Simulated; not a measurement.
## How far is PAW off for HgO2?

```yaml
crystal:
  lattice:
    - [2.23510, -2.72960, 0.00000]
    - [2.23510, 2.72960, 0.00000]
    - [-1.11375, 0.00000, 3.33831]
  atoms:
    - { symbol: Hg, position: [0.00000, 0.00000, 0.00000] }
    - { symbol: O, position: [0.47600, 0.47600, 0.28000] }
    - { symbol: O, position: [0.52400, 0.52400, 0.72000] }
```

Atoms are numbered in the order listed.

The cell comes from COD entry 1541145, which wasn't checked; take it as a given geometry.

Spin–orbit coupling is left out, though it moves levels of the heavy atoms by tenths of an eV or more.

All numbers are computed: DFT, PBE, PAW with the program's default frozen-core files, scalar-relativistic; DFT, PBE, all-electron PAW with datasets made for the crystal, scalar-relativistic; DFT, PBE, all-electron LAPW, scalar-relativistic.

For PAW: a Γ-centred 9×9×9 k mesh, Fermi–Dirac smearing of 0.01 eV, cutoff 420 eV, no spin polarisation. The crystal-made all-electron datasets (AE datasets) take a cutoff of 640 eV at this cell. LAPW targets a basis error of 1 meV/atom. The runs share mesh, smearing and spin set-up. Plane-wave (PAW) pressures include the program's estimate of the Pulay term.

Stress and pressure are positive in compression.

Levels count from the top of the valence band.

```csv
quantity,PAW,AE datasets,LAPW
pressure (GPa),10.63,10.65,10.65
stress xx (GPa),9.59,9.68,9.68
stress yy (GPa),2.74,2.73,2.73
stress zz (GPa),19.57,19.55,19.55
stress xz (GPa),-5.77,-5.69,-5.69
"force on O2, z (eV/Å)",1.339,1.336,1.338
band gap (eV),0.307,0.310,0.310
highest filled level at M2 (eV),-2.134,-2.139,-2.139
lowest empty level at M2 (eV),2.237,2.240,2.240
highest filled level at Γ (eV),0.000,0.000,0.000
lowest empty level at Γ (eV),1.412,1.415,1.415
highest filled level at I2 (eV),-2.134,-2.139,-2.139
lowest empty level at I2 (eV),2.237,2.240,2.240
```

PAW's pressure differs from the LAPW value by -0.02 GPa.

Timing: 3 timed runs behind this (inputs of 3 atoms) needed 23 s to 2.2 min of wall time each, on one thread (processor not recorded). The program was a development build.
